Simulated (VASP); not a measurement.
# Vacuum levels of a slab or layer: which vacuum (Å) is enough?

VASP 6.6.1, vacuum levels of a slab or layer. Wanted: face levels within 0.04 eV; energy within 2 meV/atom; forces within 0.02 eV/Å.

For each material the setting was tightened step by step while the others stayed fixed. A value counts as enough if it and every tighter one keep the quantity within half of the tolerance of the tightest run.

| Material | Functional | Face levels: vacuum (Å) | Energy: vacuum (Å) | Forces: vacuum (Å) |
|---|---|---|---|---|
| HgTe (slab) | PBE | 10 | 8 | 8 |
| GaAs (slab) | PBE | 10 | 10 | 8 |
| AlN (slab) | LDA | 10 | 8 | 8 |
| SiC (slab) | PBE | 10 | 8 | 8 |
| GaSb (slab) | LDA | 10 | 8 | 8 |
| BP (slab) | LDA | 10 | 8 | 8 |
| GaP (slab) | LDA | 10 | 10 | 8 |
| GaN (slab) | LDA | 10 | ≤ 6 | 8 |
| NbP (slab) | r2SCAN | 10 | ≤ 6 | 10 |

A ≤ means that even the loosest run tried was enough; a > means that the value before the tightest run was still off, so the need isn't settled.

In 7 of the 9 materials the face levels asks for a tighter value than the energy, and in 2 both need the same.

## The tuned input of one series: BP (slab), vacuum levels of a slab or layer

LDA; PAW potentials P, B (LDA set).

INCAR:
```
SYSTEM = BP
ALGO = Normal ; AMIN = 0.01
DIPOL = 0.5 0.5 0.5 ; EDIFF = 1E-4
ENCUT = 420 ; GGA = CA
IDIPOL = 3 ; ISMEAR = 0
KPAR = 4 ; LASPH = .TRUE.
LCHARG = .FALSE. ; LDIPOL = .TRUE.
LREAL = .FALSE. ; LVACPOTAV = .TRUE.
LVHAR = .TRUE. ; LWAVE = .FALSE.
NELM = 150 ; PREC = Normal
SIGMA = 0.1
```

KPOINTS:
```
Automatic mesh
0
Gamma
  11 11 1
  0 0 0
```

POSCAR:
```
BP
1.0
    3.1747231530      0.0000000000      0.0000000000
   -1.5873615765      2.7493909005      0.0000000000
    0.0000000000      0.0000000000     15.8323388481
P B
3 3
Direct
    0.7500000000      0.8750000000      0.3158093095
    0.4166666667      0.2083333333      0.4795343677
    0.0833333333      0.5416666667      0.6432594260
    0.4166666667      0.2083333333      0.3567405740
    0.0833333333      0.5416666667      0.5204656323
    0.7500000000      0.8750000000      0.6841906905
```

Commands:
```
cat potpaw_LDA.64/P/POTCAR potpaw_LDA.64/B/POTCAR > POTCAR
mpirun -np 4 vasp_std > vasp.out
```

Wall times: PBE relaxation (3 runs, 4 to 6 atoms), 17 to 35 min each; LDA relaxation (5 runs, 4 to 8 atoms), 6.7 to 40 min each; r2SCAN relaxation (8 atoms), 1.9 h. They ran on 4 MPI ranks of various Intel Xeon processors. The times give a sense of scale, and aren't a controlled comparison. The hosts were shared with other jobs, which can slow a run.
